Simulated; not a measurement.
# Ba6Y2Ti4O17 — field gradients at the nuclei

The cell is a Materials Project structure (computed, not necessarily an observed phase), taken as it stands.

```xyz
58
Lattice="6.0023 0.0000 0.0000 -3.0012 5.1982 0.0000 0.0000 0.0000 30.0197" Properties=species:S:1:pos:R:3 pbc="T T T"
Ba    0.0000    3.4654    9.4705
Ba    3.0012    1.7327   20.5491
Ba    0.0000    3.4654   27.3296
Ba    3.0012    1.7327   12.3197
Ba    3.0012    1.7327    2.6901
Ba    0.0000    3.4654   17.6999
Ba    0.0000    0.0000    0.0000
Ba    0.0000    0.0000   15.0098
Ba    3.0012    1.7327   24.4804
Ba    0.0000    0.0000   22.5148
Ba    0.0000    0.0000    7.5049
Ba    0.0000    3.4654    5.5393
Y     0.0000    0.0000    3.8087
Y     0.0000    0.0000   11.2011
Y     0.0000    0.0000   26.2110
Y     0.0000    0.0000   18.8185
Ti    0.0000    3.4654   23.9003
Ti    3.0012    1.7327    8.8905
Ti    3.0012    1.7327    6.1193
Ti    0.0000    3.4654   21.1292
Ti    0.0000    3.4654    1.6432
Ti    0.0000    3.4654   13.3666
Ti    3.0012    1.7327   16.6531
Ti    3.0012    1.7327   28.3764
O     4.3361    2.5035    7.5049
O     0.0000    5.0069   22.5148
O     1.3349    2.6947   22.5148
O     1.6662    2.5035    7.5049
O     3.0012    0.1913    7.5049
O    -1.3349    2.6947   22.5148
O    -1.4184    4.2844   24.9245
O     0.0000    1.8276   24.9245
O     1.4184    4.2844   24.9245
O     1.5828    0.9138    9.9147
O     4.4196    0.9138    5.0951
O     4.4196    0.9138    9.9147
O     3.0012    3.3705    9.9147
O     1.4184    4.2844   20.1050
O     0.0000    1.8276   20.1050
O     3.0012    3.3705    5.0951
O     1.5828    0.9138    5.0951
O    -1.4184    4.2844   20.1050
O     4.4884    0.8741   27.6952
O     3.0012    3.4500   27.6952
O     1.5140    0.8741   27.6952
O     1.4872    4.3241   12.6853
O    -1.4872    4.3241    2.3245
O    -1.4872    4.3241   12.6853
O     3.0012    1.7327   14.8770
O     0.0000    3.4654   29.8868
O     0.0000    3.4654   15.1427
O     3.0012    1.7327    0.1329
O     4.4884    0.8741   17.3343
O     1.4872    4.3241    2.3245
O     0.0000    1.7482    2.3245
O     3.0012    3.4500   17.3343
O     1.5140    0.8741   17.3343
O     0.0000    1.7482   12.6853
```

Atom numbers follow the list; atoms alike are taken as one site, whose name carries the number of the first.

All values are calculated (DFT, r2SCAN, plane waves and PAW, scalar-relativistic, 500 eV cutoff, Γ-centred 4×4×1 k-points, Fermi–Dirac smearing 0.02 eV), not measured.

C_Q = eQV_zz/h, which is 24.18 MHz for Q = 1 b and V_zz = 10²¹ V/m²; η = (V_xx − V_yy)/V_zz. Directions are in the Cartesian axes of the cell vectors above, for the atom listed; none is given where the gradient is under 0.02 or η is above 0.95.

(1) Which values are expected at the nuclei?

Results:

(1) 

```
site  first atom                                                          first shell  V_zz (10²¹ V/m²)     η  direction of V_zz (x, y, z)
 Ba1           1                                                   9 O at 2.75–3.04 Å              6.35  0.00               0.00 0.00 1.00
 Ba3           3                                                  10 O at 2.56–3.02 Å            -14.23  0.00               0.00 0.00 1.00
 Ba7           7                                                  12 O at 2.91–3.47 Å            -14.63  0.00               0.00 0.00 1.00
Ba10          10                                                  12 O at 3.01–3.02 Å              3.76  0.00               0.00 0.00 1.00
   Y          13                                                   6 O at 2.24–2.29 Å             -4.07  0.00               0.00 0.00 1.00
Ti17          17                                                   6 O at 1.93–2.07 Å             -0.54  0.00               0.00 0.00 1.00
Ti21          21                                                   4 O at 1.78–1.85 Å             -2.99  0.00               0.00 0.00 1.00
 O25          25                  2 Ti at 2.07 Å, angle 84°; also 4 Ba at 2.75–3.01 Å             -1.82  0.87              -0.50 0.87 0.00
 O31          31  1 Ti at 1.93 Å, 1 Y at 2.24 Å, angle 177°; also 4 Ba at 2.91–3.04 Å             -0.74  0.36             0.86 -0.50 -0.05
 O43          43  1 Ti at 1.85 Å, 1 Y at 2.29 Å, angle 161°; also 3 Ba at 2.91–3.02 Å              0.80  0.74               0.50 0.87 0.00
 O49          49                                  1 Ti at 1.78 Å; also 1 Ba at 2.56 Å             -1.65  0.00               0.00 0.00 1.00
```

An axis of threefold or higher order runs through Ba1, Ba3, Ba7, Ba10, Y and Ti17 and others, so V_zz lies along it and η is zero.

The largest force is 0.3 eV/Å, so the atoms aren't at the calculated equilibrium and relaxing them would move these values. Without spin–orbit coupling (the program notes it for Ba and Y) the gradients can shift by some per cent, and by up to a factor of two, as the program warns.

The run took 4.6 min of wall time (4.6 min of CPU time) and 3 GiB at its peak, on 1 thread of Intel Xeon Gold 6455B (Sapphire Rapids) (x86_64; 16 cores open to the job, memory cap 3.0 GiB, no GPU), a shared host with a load of 0.3 a core.
